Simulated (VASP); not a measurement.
Crystal: BaO2.

```
Ba O
1.0
    -1.90080    1.90080    3.38930
     1.90080   -1.90080    3.38930
     1.90080    1.90080   -3.38930
Ba O
1 2
Cartesian
  0.0000 0.0000 0.0000
  0.0000 0.0000 4.1302
  0.0000 0.0000 2.6484
```

```yaml
Program: VASP 6.6.1
Task: relaxation of cell and atoms
Functional: AM05
Potentials_or_basis: VASP PAW PBE potentials, release 64 (Ba_sv, O)
Cutoff: 600 eV
k_mesh: 10 × 10 × 10
Occupations: fermi-dirac, width 0.05 eV
Spin: no spin polarisation
```

At the start: pressure 1.4 GPa; volume 16.33 Å³/atom.

How do energy, volume and symmetry change on relaxing?

Over 7 steps the energy falls by 2.2 meV/atom and the volume is 16.69 Å³/atom (+2.2 %); space group I4/mmm (No. 139, to 0.05 Å).

Step by step:
| step | energy change (eV) | largest force (eV/Å) | pressure (GPa) | volume (Å³) |
| --- | --- | --- | --- | --- |
| 1 | 0.0000 | 0.1896 | 1.41 | 48.98 |
| 2 | -0.0058 | 0.0828 | 0.15 | 50.01 |
| 3 | -0.0058 | 0.0698 | 0.21 | 49.96 |
| 4 | -0.0056 | 0.1898 | -0.52 | 50.26 |
| 5 | -0.0062 | 0.0479 | -0.12 | 50.09 |
| 6 | -0.0065 | 0.0234 | -0.06 | 50.08 |
| 7 | -0.0066 | 0.0013 | 0.00 | 50.07 |

Final structure:
```xyz
3
Lattice="-1.9102 1.9102 3.4307 1.9102 -1.9102 3.4307 1.9102 1.9102 -3.4307" Properties=species:S:1:pos:R:3 pbc="T T T"
Ba    0.0000    0.0000    0.0000
O     0.0000    0.0000    4.1697
O     0.0000    0.0000    2.6917
```

Caveat: the PAW data sets were made with another functional, which shifts forces and pressure a little.

Time and hardware: the AM05 cell relaxation behind this (3 atoms in its input) took 7 min (wall time) on one MPI rank of AMD EPYC 7R13 (Zen 3). Command: `mpirun -np 1 vasp_std > vasp.out`. The host was shared with other jobs, which can slow a run.
